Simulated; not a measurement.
# SnSb: pressure against volume scale

Periodic Kohn-Sham DFT of a crystal at fixed atoms, scaled to volume_scale times the given cell; pressure positive in compression, energy less spherical unpolarised free atoms, largest_vzz the field gradient of largest size among the nuclei. The results are calculated, by an electronic-structure code.

The cell before it is scaled or strained (space group Fm-3m, No. 225):
```
cell vectors (Å)
   0.0000     3.0650     3.0650
   3.0650     0.0000     3.0650
   3.0650     3.0650     0.0000
atoms (fractions of the cell vectors)
Sn  0.00000  0.00000  0.00000
Sb  0.50000  0.50000  0.50000
```

Settings of every row: method frozen-core PAW; functional PBE; relativity scalar; k mesh 10x10x10; filling fermi-dirac; smearing width 0.05 eV; wave cutoff 420 eV; paw set soft_2.

Atom start moment: 0 on all atoms.

Limits: no spin-orbit coupling on heavy atoms.

| row | volume scale | V (Å³/atom) | pressure (GPa) |
| --- | --- | --- | --- |
| 1 | 0.95 | 27.354 | 5.059 |
| 2 | 0.975 | 28.073 | 3.257 |
| 3 | 1 | 28.793 | ? |
| 4 | 1.025 | 29.513 | 0.301 |
| 5 | 1.05 | 30.233 | -0.893 |

Question: what pressure should row 3 give?

Worked fit of pressure. Take u = (V_r/V)^(2/3) − 1 with V_r = 28.793 Å³ an atom, which is twice the finite (Eulerian) strain; such expansions in the strain, on which the Birch-Murnaghan equation of state is built, carry the rest volume and the bulk modulus. The shown rows have u = 0.03477, 0.01703, -0.01633, -0.03201. Least squares give pressure = 1.6774 + 88.428 × u + 253.94 × u² GPa; a straight line predicts inner rows, each left out in turn, worse (root mean square 0.16 against 0.00013 GPa). All shown rows lie on it to the printed digit. The pressure vanishes at u = -0.0201, or V = 29.68 Å³ an atom, and there the bulk modulus at fixed shape and fractions is B = −V dP/dV = (2/3)(1 + u) dP/du = 51.1 GPa. The withheld row has u = 0, so the fit gives 1.6774 + 88.428 × (0) + 253.94 × (0)² = 1.677 GPa.

The calculation gave 1.676 GPa. The fit lies 0.001 GPa (0.017 % of the column's range) above it, one unit of the last digit.

Time and hardware: 5 timed runs behind this (inputs of 2 atoms) needed 3.7 to 13 s of wall time each (median 4.4 s), on one thread (processor not recorded). The program was a development build.
